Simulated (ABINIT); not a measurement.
A calculation with ABINIT 10.8.3 (patched build) of CuO (ASE script, structure typed inline):

Contents of run.py:

```python
import json, os
import numpy as np
from ase.units import GPa
from ase.calculators.abinit import Abinit, AbinitProfile
from ase import Atoms

atoms = Atoms(['Cu', 'Cu', 'O', 'O'],
              cell=[[2.34464976, -1.71339982, 0.0], [2.34464976, 1.71339982, 0.0], [-0.86054991, 0.0, 5.05943948]],
              scaled_positions=[[0.0032, 0.4968, 0.0], [0.4968, 0.0032, 0.5], [0.5714, 0.4056, 0.2537], [0.4056, 0.5714, 0.7537]],
              pbc=True)

profile = AbinitProfile(command='mpirun --bind-to none -np 4 abinit', pp_paths=[os.path.abspath('pseudos')])
params = dict(
    pps='pawxml', xc='PBE',
    chksymtnons=0,
    tolsym=1e-06,
    ecut=707.496,
    pawecutdg=1306.1465,
    pawxcdev=0,
    kptopt=1,
    ngkpt=[10, 10, 5],
    nshiftk=1,
    shiftk=[0.0, 0.0, 0.0],
    ixc=11,
    nband=30,
    occopt=3,
    tsmear=0.05,
    nstep=100,
    tolvrs=1e-09,
    prtwf=0,
    prtden=0,
)

atoms.calc = Abinit(profile=profile, directory='run', **params)
energy = atoms.get_potential_energy()
forces = atoms.get_forces()
stress = atoms.get_stress()
print(f'energy {energy:.6f} eV')
print('forces (eV/A)')
print(np.round(forces, 5))
print('stress (GPa, Voigt, tension positive)', np.round(stress / GPa, 4))
json.dump(dict(energy=energy, forces=forces.tolist(), stress=stress.tolist(), cell=atoms.cell.tolist(), frac=atoms.get_scaled_positions(wrap=False).tolist()), open('results.json', 'w'))
```

Potentials or basis: JTH PAW PBE v2.0.

The run is started by

```console
$ python run.py
```

**Question.** Write the same calculation in another form: native input, structure typed inline.

**Answer.** As run:

The input run.abi:

```
# Pseudopotentials
pp_dirpath "./"
pseudos "Cu.GGA_PBE-JTH.xml, O.GGA_PBE-JTH.xml"

# Structure
acell 3*1.0 Angstrom
rprim
     2.3446497600    -1.7133998200     0.0000000000
     2.3446497600     1.7133998200     0.0000000000
    -0.8605499100     0.0000000000     5.0594394800
ntypat 2
znucl 29 8
natom 4
typat 1 1 2 2
xred
     0.0032000000     0.4968000000     0.0000000000
     0.4968000000     0.0032000000     0.5000000000
     0.5714000000     0.4056000000     0.2537000000
     0.4056000000     0.5714000000     0.7537000000
chkprim 0
chksymtnons 0
tolsym 1.0e-6

# Plane-wave basis
ecut 707.496042 eV
pawecutdg 48.0
pawxcdev 0

# k points
kptopt 1
ngkpt 10 10 5
nshiftk 1
shiftk 0.0 0.0 0.0

# Exchange and correlation
ixc 11

# Bands and occupations
nband 30
occopt 3
tsmear 0.05 eV

# SCF cycle
nstep 100
tolvrs 1.0e-9

# Output
iomode 3
prtwf 0
prtden 0
prteig 0
prtebands 0
enunit 2
```

Potentials or basis: JTH PAW PBE v2.0.

Launch:

```console
$ mpirun --bind-to none -np 4 abinit run.abi > log 2>&1
```

Both were run:

|  | ASE script, structure typed inline | native input, structure typed inline |
| --- | --- | --- |
| Pressure | 5.5 GPa | 5.5 GPa |
| Largest force | 0.773 eV/Å | 0.773 eV/Å |
| Band gap on the k mesh | none (metal or under the smearing width) | none (metal or under the smearing width) |
| Valence electrons inside the program's atomic spheres | Cu 17.31; O 4.52 | Cu 17.31; O 4.52 |

Keys that steer only the numerical path or the files written may differ.

Caveat: the run has no spin polarisation; semilocal functionals often make such compounds metallic where correlation or magnetic order opens a gap, which also shifts bond lengths.

Cost: of two timed runs behind this (PBE single point; inputs of 4 atoms), the shorter took 84 s of wall time and the longer 85 s, on 4 MPI ranks of Arm Neoverse V2. The hosts were shared with other jobs, which can slow a run.
